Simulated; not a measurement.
BaH$_{2}$: vacancy migration on the H sublattice

Computed with an electronic-structure code, DFT PBE, scalar-relativistic, plane waves, PAW. The runs took a 420 eV cutoff, a Γ-centred 6×6×6 mesh and Gaussian smearing (0.05 eV). No spin polarisation.

The perfect supercell:

```
Ba H
1.0
     2.21863    3.84278   -6.02955
     2.21863   -3.84278   -6.02955
    -4.43726    0.00000   -6.02955
Ba H
6 12
Direct
  0.75000 0.41667 0.08333
  0.41667 0.08333 0.75000
  0.08333 0.75000 0.41667
  0.91667 0.25000 0.58333
  0.58333 0.91667 0.25000
  0.25000 0.58333 0.91667
  0.75000 0.08333 0.41667
  0.41667 0.75000 0.08333
  0.08333 0.41667 0.75000
  0.91667 0.58333 0.25000
  0.58333 0.25000 0.91667
  0.25000 0.91667 0.58333
  0.83333 0.83333 0.83333
  0.50000 0.50000 0.50000
  0.16667 0.16667 0.16667
  0.33333 0.33333 0.33333
  0.00000 0.00000 0.00000
  0.66667 0.66667 0.66667
```

Atom 13 (H) is removed, leaving a vacancy without charge, and atom 10 jumps 2.97 Å into it. The vacancy and the half-way point are each relaxed at fixed cell, keeping their symmetry. The supercell is small. The vacancy cell reads metallic on the mesh, and any unpaired electron is treated without spin.

Task: How high does the half-way point lie?

Result: Symmetry doesn't hold the atom half-way in this supercell: it slides off along the path as the atoms relax and falls back to its own site, so this start gives no barrier.

Cost: 2 runs of about 48 core-minutes in all, on Arm Neoverse V1 (shared hosts).